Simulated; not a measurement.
Cu3Pt: the effect of target pressure

Crystal: Cu3Pt.

```
Pt Cu
1.0
     3.71000    0.00000    0.00000
     0.00000    3.71000    0.00000
     0.00000    0.00000    3.71000
Pt Cu
1 3
Cartesian
  0.0000 0.0000 0.0000
  1.8550 1.8550 0.0000
  1.8550 0.0000 1.8550
  0.0000 1.8550 1.8550
```

Alike in all runs:

* Program: an electronic-structure code
* Task: relaxation of cell and atoms
* Functional: PBEsol
* Potentials or basis: built-in PAW
* Cutoff: 420 eV (not typed: the program's choice for these potentials)
* k mesh: 7 × 7 × 7
* Occupations: fermi-dirac, width 0.05 eV
* Spin: no spin polarisation

Each run relaxes the cell or the atoms first.

```csv
target pressure,relaxed volume (Å³/atom)
0 GPa,12.34
2 GPa,12.22
5 GPa,12.05
10 GPa,11.80
20 GPa,?
30 GPa,11.02
```

What does the run with target pressure 20 GPa give?

Relaxed volume 11.37 Å³/atom.

Worked out: In Murnaghan's law V^(-B') rises as a straight line in P. The other rows fit best with B' = 4.8, V0 = 12.34 Å³/atom and B0 = 200 GPa, which gives 11.37 Å³/atom at 20 GPa, against the run's 11.37.

Caveats: the plane-wave basis is chosen anew once the cell has moved, so the energies of steps on either side of that aren't comparable; the PAW data sets come from PBE, with cores solved anew for the run's functional, which leaves a small shift of forces and pressure.

Time and hardware: 6 timed runs behind this (PBEsol cell relaxation; inputs of 4 atoms) needed 17 to 25 s of wall time each (median 19 s), on 2 threads of Intel Xeon at 2.5 GHz (Skylake/Cascade Lake). Launch command: `dft run input.yaml --threads 2 --pin off --max-ram 5632MiB --backend cpu --events-out ev --progress --plain --runs-dir out`. The hosts were shared, and the program was a development build.
